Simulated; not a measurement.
Sensitivity of the gradients in Al₅C₃N to the input

This input was run with an electronic-structure code:

```yaml
crystal:
  lattice:
    - [3.28, 0.0, 0.0]
    - [-1.64, 2.8405633244, 0.0]
    - [0.0, 0.0, 21.55]
  atoms:
    - { symbol: Al, position: [0.0, 0.0, 0.15] }
    - { symbol: Al, position: [0.0, 0.0, 0.65] }
    - { symbol: Al, position: [0.3333333333, 0.6666666667, 0.044] }
    - { symbol: Al, position: [0.6666666667, 0.3333333333, 0.544] }
    - { symbol: Al, position: [0.3333333333, 0.6666666667, 0.456] }
    - { symbol: Al, position: [0.6666666667, 0.3333333333, 0.956] }
    - { symbol: Al, position: [0.0, 0.0, 0.344] }
    - { symbol: Al, position: [0.0, 0.0, 0.844] }
    - { symbol: Al, position: [0.3333333333, 0.6666666667, 0.24] }
    - { symbol: Al, position: [0.6666666667, 0.3333333333, 0.74] }
    - { symbol: C, position: [0.3333333333, 0.6666666667, 0.133] }
    - { symbol: C, position: [0.6666666667, 0.3333333333, 0.633] }
    - { symbol: C, position: [0.0, 0.0, 0.001] }
    - { symbol: C, position: [0.0, 0.0, 0.501] }
    - { symbol: C, position: [0.3333333333, 0.6666666667, 0.369] }
    - { symbol: C, position: [0.6666666667, 0.3333333333, 0.869] }
    - { symbol: "N", position: [0.0, 0.0, 0.25] }
    - { symbol: "N", position: [0.0, 0.0, 0.75] }
kpoints:
  mp_grid: { grid: [12, 12, 2] }
scf:
  occupations: { method: tetrahedron }
hamiltonian:
  xc: pbe
  pseudopotentials: { kind: paw }
output:
  forces: true
  stress: true
  populations: true
  efg:
    quadrupole_moments_barn: { Al: 0.1466, "N": 0.02044 }
    contact_densities: true
total_charge: 1
```

It converged. Of its output the block on the nuclei alone is shown, without the SCF iterations, energies, forces and stress (one atom of each set):

```
--- PAW observables at the nuclei: V_zz in 10²¹ V/m², potentials from the cell's mean, atoms counted from 1 ---
  atom   1  Al V_zz =    +6.628749   η = 0.0000   by run symmetry: allowed   C_q = +23.4974 MHz
            electrostatic potential = -1231.910160 V   contact ρ = 10083.304349 e/Å³
  atom   3  Al V_zz =    -3.097561   η = 0.0000   by run symmetry: allowed   C_q = -10.9801 MHz
            electrostatic potential = -1230.580900 V   contact ρ = 10081.940527 e/Å³
  atom   5  Al V_zz =    -4.391266   η = 0.0000   by run symmetry: allowed   C_q = -15.5660 MHz
            electrostatic potential = -1230.779415 V   contact ρ = 10082.529598 e/Å³
  atom   7  Al V_zz =    +3.658138   η = 0.0000   by run symmetry: allowed   C_q = +12.9673 MHz
            electrostatic potential = -1231.644316 V   contact ρ = 10083.102358 e/Å³
  atom   9  Al V_zz =    +3.335126   η = 0.0000   by run symmetry: allowed   C_q = +11.8223 MHz
            electrostatic potential = -1229.566915 V   contact ρ = 10080.655648 e/Å³
  atom  11  C  V_zz =    +1.315994   η = 0.0000   by run symmetry: allowed
            electrostatic potential = -418.211672 V   contact ρ = 867.423965 e/Å³
  atom  13  C  V_zz =    -0.789184   η = 0.0000   by run symmetry: allowed
            electrostatic potential = -416.803289 V   contact ρ = 867.312860 e/Å³
  atom  15  C  V_zz =    -0.645352   η = 0.0000   by run symmetry: allowed
            electrostatic potential = -418.016914 V   contact ρ = 868.340907 e/Å³
  atom  17  N  V_zz =    -0.393000   η = 0.0000   by run symmetry: allowed   C_q = -0.1942 MHz
            electrostatic potential = -515.377991 V   contact ρ = 1413.180527 e/Å³
```

Q: Can these gradients be trusted, and how do they compare with a run on standard settings?

A: Only as results of these settings. Against the standard input the change is `total_charge`: not typed → 1; `scf.occupations.width`: 0.05 → not typed; `scf.occupations.method`: fermi_dirac → tetrahedron. A site carries the number of its first atom; V_zz in 10²¹ V/m².

```tsv
site	V_zz standard	η standard	V_zz here	η here
Al1	6.64	0.00	6.63	0.00
Al3	-3.00	0.00	-3.10	0.00
Al5	-4.54	0.00	-4.39	0.00
Al7	5.30	0.00	3.66	0.00
Al9	3.14	0.00	3.34	0.00
C11	1.64	0.00	1.32	0.00
C13	-0.92	0.00	-0.79	0.00
C15	1.99	0.00	-0.65	0.00
N	-0.54	0.00	-0.39	0.00
```

The largest change of V_zz is on C15, from 1.99 to -0.65. In per cent, |V_zz| changes by -31 to +6 on Al (all sites that start above 2). V_zz changes sign on C15 (same axis). The changed cell holds a charge of +1 on a uniform background, so it isn't the neutral crystal. It has an odd number of electrons and no spin polarisation, so the extra carrier is shared by both spins and spread out, where a real one carries spin and can localise. SCF iterations: 7 and 11. New warnings: band table not solved further, tetrahedron derivatives may miss energy slope.

On the reference run: At this cell the principal stresses reach 6 GPa in size with PBE, which can matter for small gradients. The largest force is 2.0 eV/Å, so the atoms aren't at the calculated equilibrium and relaxing them would move these values. The run finds no gap above 0.1 eV (a metal, or nearly one), so the gradients can move by 10 % or more with the k-mesh. Semilocal functionals make gaps too small and can close them, so the real compound need not be a metal.

Of two timed runs behind this (inputs of 18 atoms), the shorter took 46 s of wall time and the longer 50 s, on one thread of Arm Neoverse V1. Launch command: `dft run input.yaml --threads 1 --pin off --max-ram 2560MiB --backend cpu --events-out ev --progress --plain --runs-dir out`. The hosts were shared, and the program was a development build.
